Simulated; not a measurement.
**Settings and field gradients in K2NaH6N3**

Cell: a structure deposited in the COD, ions relaxed with PBE at fixed cell.

Space group P4_2/m (No. 84); a = 7.0044, c = 12.3617 Å.

```csv
site,Wyckoff,site symmetry,x,y,z
K1,4i,2..,0.0000,0.5000,0.1506
K5,2f,-4..,0.5000,0.5000,0.2500
K7,2a,2/m..,0.0000,0.0000,0.0000
Na,4j,m..,0.3651,0.3288,0.0000
H13,8k,1,0.1650,0.1519,0.2196
H21,8k,1,0.3327,0.0594,0.1485
H29,8k,1,0.7075,0.2487,0.0650
N37,8k,1,0.2690,0.1890,0.1646
N45,4j,m..,0.7261,0.3389,0.0000
```

One atom of each set is listed.

Reference run. Level of theory: DFT, PBE, plane waves and PAW, scalar-relativistic, 420 eV cutoff, Γ-centred 4×4×3 k-points, Fermi–Dirac smearing 0.02 eV.

It gives V_zz (10²¹ V/m²) N45 -7.52 (η 0.80), H21 3.69 (η 0.11), K5 3.44 (η 0.00), among others. Each of these runs changes the input as listed (caps on SCF iterations aside):

A. hamiltonian.xc: pbe → lda
B. scf.occupations.method: fermi_dirac → methfessel_paxton; scf.occupations.width: 0.02 → 0.2; hamiltonian.pseudopotentials: {kind: paw} → {kind: nc}

**Question.** Which of these changes matter for the gradients?

**Answer.** 

```
run  N45 V_zz (η)  H21 V_zz (η)  K5 V_zz (η)  largest change of a gradient tensor, all atoms                                                                                                                                                                               note
  A  -6.91 (0.81)   3.70 (0.11)  3.39 (0.00)                                            0.61                                                                                                                                                                          converged
  B             –             –            –                                               –  refused: output.efg without hamiltonian.pseudopotentials.kind: paw|paw_fr|all_electron or hamiltonian.pseudopotentials.kind: all_electron — the all-electron EFG reconstruction …
```

Run A moves a gradient tensor by up to 0.61, on N37 (V_zz from -7.36 to -6.75); against its own size the tensor moves most on K7 among sites above 0.3 (by 0.16, V_zz from -1.10 to -1.21).

On the reference run: The entry's hydrogen positions were far off; the other atoms hardly move on relaxation.
